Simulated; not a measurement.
## AlN: F interstitial

Computed with DFT PBE, scalar-relativistic, plane waves, PAW. Run with 420 eV cutoff, 1×1×1 k-mesh, Gaussian smearing of 0.01 eV, collinear spin in charge 0 alone.

Host crystal, relaxed:

```
Al N
1.0
     3.13021    0.00000    0.00000
    -1.56510    2.71084    0.00000
     0.00000    0.00000    5.01804
Al N
2 2
Direct
  0.66667 0.33333 0.49923
  0.33333 0.66667 0.99923
  0.66667 0.33333 0.88077
  0.33333 0.66667 0.38077
```

Supercell of 16 atoms, rows in host cell vectors: 0 0 1; -2 -2 0; 2 0 0. Atoms relax at the host's cell, keeping the symmetry that the supercell leaves at the site. The cell is small, so energies carry finite-size errors of tenths of an eV. The zone centre alone is far too coarse a mesh for this cell, so the numbers show that error and aren't the defect's converged properties. The host's Kohn–Sham gap is 4.03 eV.

Defect: F interstitial, charge -1.

Command:

```bash
dft run input.yaml --threads 4 --pin off --max-ram 8192MiB --backend cpu --events-out ev --progress --plain --runs-dir out
```

The input:

```yaml
crystal:
  lattice:
    - [0.0, 0.0, 5.0180433219]
    - [-3.1302084199, -5.4216800216, 0.0]
    - [6.2604168399, 0.0, 0.0]
  atoms:
    - { symbol: Al, position: [0.4928337353, 0.3360690174, 0.1680345087] }
    - { symbol: Al, position: [0.5177456141, 0.3333333333, 0.6666666667] }
    - { symbol: Al, position: [0.4928337353, 0.8319654913, 0.1680345087] }
    - { symbol: Al, position: [0.4928337353, 0.8319654913, 0.6639309826] }
    - { symbol: Al, position: [0.9968646665, 0.1618414495, 0.8381585505] }
    - { symbol: Al, position: [0.9968646665, 0.1618414495, 0.323682899] }
    - { symbol: Al, position: [0.9968646665, 0.676317101, 0.8381585505] }
    - { symbol: Al, position: [0.9848847179, 0.6666666667, 0.3333333333] }
    - { symbol: "N", position: [0.8720699823, 0.3462217085, 0.1731108542] }
    - { symbol: "N", position: [0.9168250142, 0.3333333333, 0.6666666667] }
    - { symbol: "N", position: [0.8720699823, 0.8268891458, 0.1731108542] }
    - { symbol: "N", position: [0.8720699823, 0.8268891458, 0.6537782915] }
    - { symbol: "N", position: [0.4122117879, 0.172405088, 0.827594912] }
    - { symbol: "N", position: [0.4122117879, 0.172405088, 0.344810176] }
    - { symbol: "N", position: [0.4122117879, 0.655189824, 0.827594912] }
    - { symbol: "N", position: [0.3671650068, 0.6666666667, 0.3333333333] }
    - { symbol: F, position: [0.1397724644, 0.0, 0.0] }
  host:
    lattice:
      - [3.1302084199, 0.0, 0.0]
      - [-1.56510421, 2.7108400108, 0.0]
      - [0.0, 0.0, 5.0180433219]
    atoms:
      - { symbol: Al, position: [0.6666666667, 0.3333333333, 0.4992342259] }
      - { symbol: Al, position: [0.3333333333, 0.6666666667, 0.9992342259] }
      - { symbol: "N", position: [0.6666666667, 0.3333333333, 0.8807657741] }
      - { symbol: "N", position: [0.3333333333, 0.6666666667, 0.3807657741] }
total_charge: -1
basis:
  ecutwfc: 420
  xc_grid: 2
kpoints:
  mp_grid: { grid: [1, 1, 1], shift: [0.0, 0.0, 0.0] }
hamiltonian:
  xc: pbe
scf:
  occupations: { method: gaussian, width: 0.01 }
output:
  forces: true
  stress: false
  eigenvalues: true
  charged_corrections:
    defect_position: [0.20833333, 0.0, 0.0]
    epsilon: [[8.2944, 0.0, 0.0], [0.0, 8.2944, 0.0], [0.0, 0.0, 9.8365]]
relax:
  adjacent_minimum: "off"
  f_tol: 0.025
  max_steps: 45
```

From the output:

```
Warning: RAYON_NUM_THREADS=4 ignored (pool sized by the plan → 4); use --threads N
Crystal: 17 atoms, lattice volume = 170.322 Å³
Basis set: ecut = 420 eV, 3365 PW (Γ), exchange–correlation on 72×90×90 points (8 copies of the dense FFT grid, shifted against one another)
Bands: 53, of which v1, the nominal top of the filled ones, is band 36 counted from 1 (35 counted from 0)
Symmetry: 6 space group operations
Space group: P3m1 (ITA 156), of the structure as read, at distance tolerance 5.5e-5 Å
k-points: 1
relax step   1: F+E_penalty+E_count = -8187.04807687 eV  Δ(F+E_penalty+E_count) = +0.000e0 eV  max|allowed force component| = 6.284e-1 eV/Å  Δτ_max = 0.0000 Å
relax step   2: F+E_penalty+E_count = -8187.08490263 eV  Δ(F+E_penalty+E_count) = -3.683e-2 eV  max|allowed force component| = 5.297e-1 eV/Å  Δτ_max = 0.0218 Å
relax step   3: F+E_penalty+E_count = -8187.12929635 eV  Δ(F+E_penalty+E_count) = -4.439e-2 eV  max|allowed force component| = 1.944e-1 eV/Å  Δτ_max = 0.0334 Å
relax step   4: F+E_penalty+E_count = -8187.13650537 eV  Δ(F+E_penalty+E_count) = -7.209e-3 eV  max|allowed force component| = 5.245e-2 eV/Å  Δτ_max = 0.0127 Å
relax step   5: F+E_penalty+E_count = -8187.13681916 eV  Δ(F+E_penalty+E_count) = -3.138e-4 eV  max|allowed force component| = 1.011e-2 eV/Å  Δτ_max = 0.0021 Å
SCF converged after 5 iterations
Free energy (F): -8187.136819 eV
E sigma→0 (E₀):  -8187.136819 eV
Fermi energy:    9.775624 eV
```

The relaxation gained 0.09 eV in 5 steps. It took 2.6 s on 4 threads of Arm Neoverse V1, on a shared host, peak memory 0.33 GiB.